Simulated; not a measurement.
**LaSi2Ru2: a short molecular-dynamics run**

A trajectory of LaSi2Ru2, a database structure with 5 atoms that was not relaxed first: 20 steps of 1 fs under a Nosé-Hoover thermostat at 100 K.

The COD entry's cell or inner coordinates are ideal or old and differ from later refinements, so a difference from it is no clean test against experiment.

Method: DFT PBE, plane waves, PAW, scalar-relativistic, no spin polarisation.

### 1 The structure to begin with

The cell holds 5 atoms (LaRu2Si2): a = 4.273 Å, b = 4.273 Å, c = 5.874 Å, α = 68.67°, β = 68.67°, γ = 90.00°.

Structure file:

```
La Ru Si
1.0
     0.00000    4.27267    0.00000
     4.27267    0.00000    0.00000
     2.13634    2.13634   -5.03788
La Ru Si
1 2 2
Direct
  0.00000 0.00000 0.00000
  0.75000 0.25000 0.50000
  0.25000 0.75000 0.50000
  0.37500 0.37500 0.25000
  0.62500 0.62500 0.75000
```

### 2 Dynamics

The input, input.yaml:

```yaml
crystal:
  lattice:
    - [0.0, 4.272675, -2.1e-07]
    - [4.272675, 0.0, -2.1e-07]
    - [2.13633725, 2.13633725, -5.03788021]
  atoms:
    - { symbol: La, position: [0.0, 0.0, 0.0] }
    - { symbol: Ru, position: [0.75, 0.25, 0.5] }
    - { symbol: Ru, position: [0.25, 0.75, 0.5] }
    - { symbol: Si, position: [0.375, 0.375, 0.25] }
    - { symbol: Si, position: [0.625, 0.625, 0.75] }
kpoints:
  mp_grid: { grid: [4, 4, 3] }
magnetization:
  spin_polarized: false
scf:
  occupations: { method: fermi_dirac, width: 0.1 }
hamiltonian:
  pseudopotentials: { kind: paw }
  xc: pbe
basis:
  ecutwfc: 420
md:
  timestep: 1.0
  n_steps: 20
  ensemble: nvt_nose_hoover
  temperature: 100.0
  initial_velocities: maxwell_boltzmann
  seed: 555288
```

Command:

```sh
$ dft run input.yaml --threads 2 --pin off --max-ram 2560MiB --backend cpu --events-out ev --progress --plain --runs-dir out
```

Output:

```text
Warning: md: disabling space-group detection — thermal motion breaks the input geometry's symmetry, so no spatial operation reduces the k-mesh or symmetrises the density; time reversal is kept, so that k and −k are solved as one point where they differ and the mesh holds both, and exact exchange and, on two spinor components, a DFT+U term hold to it where the run has them: on two components no moment then forms, and a state that bears one, which a typed moment (crystal.atoms[].spin; refused beside efield: under a hybrid functional) reaches, can lie lower, under hf by electronvolts; crystal.symmetry.detect: false (a key that needs symmetry detection or time reversal refuses this as the deck is read) with time_reversal: false beside it drops time reversal too
Warning: RAYON_NUM_THREADS=2 ignored (pool sized by the plan → 2); use --threads N
Engine: dft, x86_64-unknown-linux-gnu
Pseudopotentials: kind: paw
Pseudopotential: La, paw, valence charge 11, recommended cutoff 420 eV (normal), La.paw
Pseudopotential: Ru, paw, valence charge 16, recommended cutoff 420 eV (normal), Ru.paw
Pseudopotential: Si, paw, valence charge 4, recommended cutoff 420 eV (normal), Si.paw
Functional definition: PBE
  parameter kappa = 0.804
  parameter beta = 0.06672455060314922
  exchange = pbe_x(kappa = kappa, mu = beta*pi^2/3)
  correlation = pbe_c(beta = beta)
Crystal: 5 atoms, lattice volume = 91.970 Å³
Basis set: ecut = 420 eV, 1785 PW (Γ), exchange–correlation on 60×60×80 points (8 copies of the dense FFT grid, shifted against one another)
Bands: 31, of which v1, the nominal top of the filled ones, is band 26 counted from 1 (25 counted from 0)
Symmetry: 1 space group operations
k-points: 26 of 48 (time reversal used)
Non-local potential: La, projectors of the file, l = 0: 3, l = 1: 2, l = 2: 2, l = 3: 3
Non-local potential: Ru, projectors of the file, l = 0: 3, l = 1: 2, l = 2: 2, l = 3: 1
Non-local potential: Si, projectors of the file, l = 0: 2, l = 1: 2, l = 2: 2
PAW form: soft (Blöchl's): semilocal exchange-correlation on the pseudo side does not see the compensation charge
PAW one-centre angular grid: La, 590 points (default); XC on 64 Gauss nodes
PAW one-centre angular grid: Ru, 590 points (default); XC on 64 Gauss nodes
PAW one-centre angular grid: Si, 110 points (default); XC on 64 Gauss nodes
Initial density: superposition of atomic densities (neutral atoms: chi_scale 0, normalization atom), corrected by the library's trained network
Initial wavefunctions: pseudopotential atomic-orbital guess
Functional: x = pbe(κ = 0.804, μ = 0.2195149727645171), c = pbe(β = 0.06672455060314922)
SCF iter   1: F=—  HF=-19283.245448 eV  |F-HF|=—  |Δ(HF+E_count)|=         —  Δρ=1.98e-3  dr2=1.55e-3  ethr=1.77e-3  ⟨swp⟩=4.9  Hψ=3048  notcnv=0
preconditioner: auto → Kerker (q_TF=auto, 2.473 Å⁻¹)  [metal: Δε(μ)=0.040 eV  Ē_g=7.107 eV  σ=0.100 eV  W_gap=0.10  n_scr=30 (ndim 8)  ℏωp=22.2 eV  f_vac=0.000  D(μ)=2.76/eV (n_scr^D=14)]
SCF iter   2: F=—  HF=-19283.247054 eV  |F-HF|=—  |Δ(HF+E_count)|=   1.61e-3  Δρ=1.07e-3  dr2=4.89e-4  ethr=3.04e-6  ⟨swp⟩=2.8  Hψ=1738  notcnv=0
SCF iter   3: F=—  HF=-19283.247214 eV  |F-HF|=—  |Δ(HF+E_count)|=   1.60e-4  Δρ=2.94e-4  dr2=6.21e-5  ethr=9.59e-7  ⟨swp⟩=2.6  Hψ=1458  notcnv=0
SCF iter   4: F=—  HF=-19283.247192 eV  |F-HF|=—  |Δ(HF+E_count)|=   2.17e-5  Δρ=8.71e-5  dr2=7.37e-6  ethr=1.22e-7  ⟨swp⟩=2.5  Hψ=1293  notcnv=0
SCF iter   5: F=—  HF=-19283.247192 eV  |F-HF|=—  |Δ(HF+E_count)|=   4.09e-7  Δρ=1.77e-5  dr2=3.55e-7  ethr=1.45e-8  ⟨swp⟩=2.2  Hψ=1183  notcnv=0
SCF iter   6: F=—  HF=-19283.247193 eV  |F-HF|=—  |Δ(HF+E_count)|=   4.85e-7  Δρ=5.11e-6  dr2=3.91e-8  ethr=6.96e-10  ⟨swp⟩=2.1  Hψ=1403  notcnv=0
SCF iter   7: F=—  HF=-19283.247193 eV  |F-HF|=—  |Δ(HF+E_count)|=  5.17e-10  Δρ=2.07e-6  dr2=5.37e-9  ethr=9.80e-12  ⟨swp⟩=4.7  Hψ=3026  notcnv=0
SCF iter   8: F=-19283.247193 eV  HF=-19283.247193 eV  |F-HF|=3.35e-10  |Δ(HF+E_count)|=  4.84e-10  Δρ=5.71e-7  dr2=4.64e-10  ethr=9.80e-12  ⟨swp⟩=4.0  Hψ=2861  notcnv=0
SCF 1 converged in 8 iterations: F = -19283.247193 eV  dr2 = 4.64e-10
md step     0: t =     0.00 fs  T =   100.0 K  F+E_penalty+E_count = -19283.24719254 eV  E_kin = 0.051704 eV  conserved = -19283.19548855 eV  (8 SCF iters)
Initial density: handed on by an earlier stage of this run
Initial wavefunctions: those handed on with the density
iter 1 solved again at ethr=2.66e-7 eV; its pass at ethr=3.10e-3 eV (dr2=1.36e-4 eV) is discarded
SCF iter   1: F=—  HF=-19283.253677 eV  |F-HF|=—  |Δ(HF+E_count)|=         —  Δρ=2.59e-4  dr2=1.47e-4  ethr=2.66e-7  ⟨swp⟩=2.5  Hψ=4344  notcnv=0
preconditioner: auto → Kerker (q_TF=auto, 2.473 Å⁻¹)  [metal: Δε(μ)=0.047 eV  Ē_g=7.107 eV  σ=0.100 eV  W_gap=0.12  n_scr=30 (ndim 8)  ℏωp=22.2 eV  f_vac=0.000  D(μ)=2.76/eV (n_scr^D=14)]
SCF iter   2: F=—  HF=-19283.253659 eV  |F-HF|=—  |Δ(HF+E_count)|=   1.81e-5  Δρ=1.34e-4  dr2=4.02e-5  ethr=2.66e-7  ⟨swp⟩=1.0  Hψ=806  notcnv=0
SCF iter   3: F=—  HF=-19283.253618 eV  |F-HF|=—  |Δ(HF+E_count)|=   4.05e-5  Δρ=3.39e-5  dr2=3.26e-6  ethr=7.88e-8  ⟨swp⟩=2.2  Hψ=1123  notcnv=0
SCF iter   4: F=—  HF=-19283.253618 eV  |F-HF|=—  |Δ(HF+E_count)|=   1.72e-7  Δρ=9.18e-6  dr2=1.01e-7  ethr=6.40e-9  ⟨swp⟩=2.0  Hψ=1348  notcnv=0
SCF iter   5: F=—  HF=-19283.253618 eV  |F-HF|=—  |Δ(HF+E_count)|=   1.86e-8  Δρ=2.61e-6  dr2=6.78e-9  ethr=1.97e-10  ⟨swp⟩=2.1  Hψ=1374  notcnv=0
SCF iter   6: F=-19283.253618 eV  HF=-19283.253618 eV  |F-HF|=1.89e-10  |Δ(HF+E_count)|=  4.95e-10  Δρ=6.70e-7  dr2=5.16e-10  ethr=9.80e-12  ⟨swp⟩=4.4  Hψ=2939  notcnv=0
SCF 2 converged in 6 iterations: F = -19283.253618 eV  dr2 = 5.16e-10
md step     1: t =     1.00 fs  T =   112.4 K  F+E_penalty+E_count = -19283.25361782 eV  E_kin = 0.058122 eV  conserved = -19283.19549541 eV  (6 SCF iters)
iter 1 solved again at ethr=3.67e-7 eV; its pass at ethr=3.10e-3 eV (dr2=1.87e-4 eV) is discarded
SCF iter   1: F=—  HF=-19283.261428 eV  |F-HF|=—  |Δ(HF+E_count)|=         —  Δρ=2.91e-4  dr2=2.01e-4  ethr=3.67e-7  ⟨swp⟩=2.6  Hψ=4343  notcnv=0
preconditioner: auto → Kerker (q_TF=auto, 2.473 Å⁻¹)  [metal: Δε(μ)=0.048 eV  Ē_g=7.109 eV  σ=0.100 eV  W_gap=0.12  n_scr=30 (ndim 8)  ℏωp=22.2 eV  f_vac=0.000  D(μ)=2.75/eV (n_scr^D=14)]
SCF iter   2: F=—  HF=-19283.261403 eV  |F-HF|=—  |Δ(HF+E_count)|=   2.44e-5  Δρ=1.46e-4  dr2=5.25e-5  ethr=3.67e-7  ⟨swp⟩=1.0  Hψ=806  notcnv=0
SCF iter   3: F=—  HF=-19283.261360 eV  |F-HF|=—  |Δ(HF+E_count)|=   4.30e-5  Δρ=3.96e-5  dr2=4.68e-6  ethr=1.03e-7  ⟨swp⟩=2.3  Hψ=1156  notcnv=0
SCF iter   4: F=—  HF=-19283.261361 eV  |F-HF|=—  |Δ(HF+E_count)|=   9.03e-7  Δρ=1.01e-5  dr2=1.20e-7  ethr=9.18e-9  ⟨swp⟩=2.0  Hψ=1276  notcnv=0
SCF iter   5: F=—  HF=-19283.261361 eV  |F-HF|=—  |Δ(HF+E_count)|=   2.65e-8  Δρ=2.74e-6  dr2=7.46e-9  ethr=2.35e-10  ⟨swp⟩=2.0  Hψ=1411  notcnv=0
SCF iter   6: F=-19283.261361 eV  HF=-19283.261361 eV  |F-HF|=2.22e-10  |Δ(HF+E_count)|=  6.18e-10  Δρ=6.94e-7  dr2=5.76e-10  ethr=9.80e-12  ⟨swp⟩=4.3  Hψ=2944  notcnv=0
SCF 3 converged in 6 iterations: F = -19283.261361 eV  dr2 = 5.76e-10
md step     2: t =     2.00 fs  T =   127.4 K  F+E_penalty+E_count = -19283.26136108 eV  E_kin = 0.065855 eV  conserved = -19283.19550360 eV  (6 SCF iters)
iter 1 solved again at ethr=5.03e-7 eV; its pass at ethr=3.10e-3 eV (dr2=2.57e-4 eV) is discarded
SCF iter   1: F=—  HF=-19283.270364 eV  |F-HF|=—  |Δ(HF+E_count)|=         —  Δρ=3.24e-4  dr2=2.61e-4  ethr=5.03e-7  ⟨swp⟩=1.0  Hψ=3705  notcnv=0
preconditioner: auto → Kerker (q_TF=auto, 2.473 Å⁻¹)  [metal: Δε(μ)=0.048 eV  Ē_g=7.111 eV  σ=0.100 eV  W_gap=0.12  n_scr=30 (ndim 8)  ℏωp=22.2 eV  f_vac=0.000  D(μ)=2.74/eV (n_scr^D=14)]
SCF iter   2: F=—  HF=-19283.270333 eV  |F-HF|=—  |Δ(HF+E_count)|=   3.16e-5  Δρ=1.69e-4  dr2=7.77e-5  ethr=5.03e-7  ⟨swp⟩=1.0  Hψ=806  notcnv=0
SCF iter   3: F=—  HF=-19283.270291 eV  |F-HF|=—  |Δ(HF+E_count)|=   4.24e-5  Δρ=2.91e-5  dr2=1.81e-6  ethr=1.52e-7  ⟨swp⟩=2.0  Hψ=1119  notcnv=0
SCF iter   4: F=—  HF=-19283.270291 eV  |F-HF|=—  |Δ(HF+E_count)|=   5.93e-7  Δρ=8.51e-6  dr2=1.06e-7  ethr=3.55e-9  ⟨swp⟩=2.2  Hψ=1170  notcnv=0
SCF iter   5: F=—  HF=-19283.270291 eV  |F-HF|=—  |Δ(HF+E_count)|=   1.32e-8  Δρ=2.25e-6  dr2=6.53e-9  ethr=2.08e-10  ⟨swp⟩=2.6  Hψ=1385  notcnv=0
SCF iter   6: F=-19283.270291 eV  HF=-19283.270291 eV  |F-HF|=6.55e-11  |Δ(HF+E_count)|=  7.53e-10  Δρ=6.00e-7  dr2=2.94e-10  ethr=9.80e-12  ⟨swp⟩=4.1  Hψ=2931  notcnv=0
SCF 4 converged in 6 iterations: F = -19283.270291 eV  dr2 = 2.94e-10
md step     3: t =     3.00 fs  T =   144.6 K  F+E_penalty+E_count = -19283.27029108 eV  E_kin = 0.074770 eV  conserved = -19283.19551297 eV  (6 SCF iters)
iter 1 solved again at ethr=6.37e-7 eV; its pass at ethr=3.10e-3 eV (dr2=3.25e-4 eV) is discarded
SCF iter   1: F=—  HF=-19283.280340 eV  |F-HF|=—  |Δ(HF+E_count)|=         —  Δρ=3.59e-4  dr2=3.32e-4  ethr=6.37e-7  ⟨swp⟩=1.0  Hψ=3682  notcnv=0
preconditioner: auto → Kerker (q_TF=auto, 2.473 Å⁻¹)  [metal: Δε(μ)=0.052 eV  Ē_g=7.113 eV  σ=0.100 eV  W_gap=0.13  n_scr=30 (ndim 8)  ℏωp=22.2 eV  f_vac=0.000  D(μ)=2.73/eV (n_scr^D=14)]
SCF iter   2: F=—  HF=-19283.280302 eV  |F-HF|=—  |Δ(HF+E_count)|=   3.81e-5  Δρ=1.84e-4  dr2=9.66e-5  ethr=6.37e-7  ⟨swp⟩=1.0  Hψ=806  notcnv=0
SCF iter   3: F=—  HF=-19283.280258 eV  |F-HF|=—  |Δ(HF+E_count)|=   4.45e-5  Δρ=3.21e-5  dr2=2.35e-6  ethr=1.89e-7  ⟨swp⟩=2.0  Hψ=1111  notcnv=0
SCF iter   4: F=—  HF=-19283.280258 eV  |F-HF|=—  |Δ(HF+E_count)|=   7.16e-8  Δρ=9.19e-6  dr2=1.25e-7  ethr=4.61e-9  ⟨swp⟩=2.1  Hψ=1160  notcnv=0
SCF iter   5: F=—  HF=-19283.280258 eV  |F-HF|=—  |Δ(HF+E_count)|=   1.56e-8  Δρ=2.38e-6  dr2=6.99e-9  ethr=2.45e-10  ⟨swp⟩=2.5  Hψ=1298  notcnv=0
SCF iter   6: F=-19283.280258 eV  HF=-19283.280258 eV  |F-HF|=6.91e-11  |Δ(HF+E_count)|=  9.50e-10  Δρ=6.27e-7  dr2=3.24e-10  ethr=9.80e-12  ⟨swp⟩=4.3  Hψ=2934  notcnv=0
SCF 5 converged in 6 iterations: F = -19283.280258 eV  dr2 = 3.24e-10
md step     4: t =     4.00 fs  T =   163.8 K  F+E_penalty+E_count = -19283.28025780 eV  E_kin = 0.084713 eV  conserved = -19283.19552328 eV  (6 SCF iters)
iter 1 solved again at ethr=3.20e-12 eV; its pass at ethr=3.10e-3 eV (dr2=1.63e-9 eV) is discarded
SCF iter   1: F=—  HF=-19283.291120 eV  |F-HF|=—  |Δ(HF+E_count)|=         —  Δρ=1.47e-6  dr2=1.68e-9  ethr=3.20e-12  ⟨swp⟩=2.2  Hψ=2772  notcnv=0
preconditioner: auto → Kerker (q_TF=auto, 2.473 Å⁻¹)  [metal: Δε(μ)=0.053 eV  Ē_g=7.115 eV  σ=0.100 eV  W_gap=0.13  n_scr=30 (ndim 8)  ℏωp=22.2 eV  f_vac=0.000  D(μ)=2.71/eV (n_scr^D=14)]
SCF iter   2: F=-19283.291096 eV  HF=-19283.291096 eV  |F-HF|=4.58e-10  |Δ(HF+E_count)|=   2.39e-5  Δρ=9.94e-7  dr2=9.38e-10  ethr=3.20e-12  ⟨swp⟩=5.0  Hψ=3120  notcnv=0
SCF 6 converged in 2 iterations: F = -19283.291096 eV  dr2 = 9.38e-10
md step     5: t =     5.00 fs  T =   184.7 K  F+E_penalty+E_count = -19283.29109615 eV  E_kin = 0.095513 eV  conserved = -19283.19553429 eV  (2 SCF iters)
SCF iter   1: F=—  HF=-19283.302630 eV  |F-HF|=—  |Δ(HF+E_count)|=         —  Δρ=3.71e-6  dr2=1.49e-8  ethr=9.80e-11  ⟨swp⟩=1.6  Hψ=1239  notcnv=0
preconditioner: auto → Kerker (q_TF=auto, 2.473 Å⁻¹)  [metal: Δε(μ)=0.055 eV  Ē_g=7.118 eV  σ=0.100 eV  W_gap=0.14  n_scr=30 (ndim 8)  ℏωp=22.2 eV  f_vac=0.000  D(μ)=2.70/eV (n_scr^D=14)]
SCF iter   2: F=-19283.302630 eV  HF=-19283.302630 eV  |F-HF|=2.72e-9  |Δ(HF+E_count)|=   3.06e-9  Δρ=2.15e-6  dr2=4.85e-9  ethr=9.80e-12  ⟨swp⟩=3.0  Hψ=3257  notcnv=0
SCF 7 converged in 2 iterations: F = -19283.302630 eV  dr2 = 4.85e-9
md step     6: t =     6.00 fs  T =   206.9 K  F+E_penalty+E_count = -19283.30262985 eV  E_kin = 0.106987 eV  conserved = -19283.19554577 eV  (2 SCF iters)
```

[end of part 1 of 2]

The run behind this (5 atoms in its input) took 38 s of wall time on 2 threads of Intel Xeon Platinum 8488C (Sapphire Rapids), with a peak memory of 0.48 GiB. The host was shared, so the time is rough. The program was a development build.
